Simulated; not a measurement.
**Structure optimisation: zinc, hcp**

Level of theory: DFT, RPBE, plane waves (420 eV) with PAW, scalar-relativistic. (PAW data from PBE, frozen cores regenerated.)

k-point mesh 13×13×7, Fermi-Dirac smearing 0.1 eV, no spin polarisation. Cell and atoms relax.

Starting structure:

```
Zn
1.0
     2.66480    0.00000    0.00000
    -1.33240    2.30778    0.00000
     0.00000    0.00000    4.94670
Zn
2
Direct
  0.33333 0.66667 0.25000
  0.66667 0.33333 0.75000
```

Q: The pressure at the start is 2.7 GPa. By how much does the volume change?

A: From 15.21 to 15.86 Å³ per atom, 4.3 %. The final cell has a = 2.691 Å, c = 5.058 Å (c/a = 1.879).

Q: How much energy does the relaxation gain?

A: 5.3 meV per atom.

Timing: the RPBE relaxation behind this (2 atoms in its input) needed 4.8 s on 4 threads (processor not recorded). The program was a development build.
